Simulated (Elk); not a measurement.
Bands of Ge

```
Ge
1.0
     1.39715   -2.60052    0.00000
     1.39715    2.60052    0.00000
     0.00000    0.00000    2.69823
Ge
1
Direct
  0.50000 0.50000 0.00000
```

The cell is the one relaxed in the Materials Project (mp-1224349), not relaxed further here; entries there can be hypothetical.

The calculation used DFT, PBE, all-electron APW+lo, Dirac cores, scalar-relativistic bands in Elk 11.2.3 with local patches.

The runs use a Γ-centred 12×12×11 k mesh, Fermi–Dirac smearing of 0.0816 eV, R·Kmax = 8 on the mean sphere radius, lmax = 10, no spin polarisation; no run of a second program bears this one out, and levels, gaps and moments can depend on Elk's basis and start.

Points in fractions of the reciprocal vectors of this cell: Γ (0, 0, 0), Y (-0.5, 0.5, 0), C0 (-0.322, 0.678, 0), Σ0 (0.322, 0.322, 0), Z (0, 0, 0.5), A0 (0.322, 0.322, 0.5), E0 (-0.322, 0.678, 0.5), T (-0.5, 0.5, 0.5). The path joins them by straight lines in the order Γ–Y–C0–Σ0–Γ–Z–A0–E0–T; legs that retrace an earlier one aren't tabulated. Energies are in eV from the Fermi level.

Task: List the levels at E0 between -20 and 10 eV.

Result: -2.78, -1.06, -0.52, 0.10, 5.23, 5.54.

Task: List the levels at Σ0 between -20 and 10 eV.

Result: -7.07, -3.58, -3.02.

Task: List the levels at A0 between -20 and 10 eV.

Result: -2.78, -1.06, -0.52, 0.10, 5.23, 5.54.

Task: What is the band gap?

Result: none: bands cross the Fermi level, a metal.

Timing: the Elk run behind this took 52 s on one thread (processor not recorded).
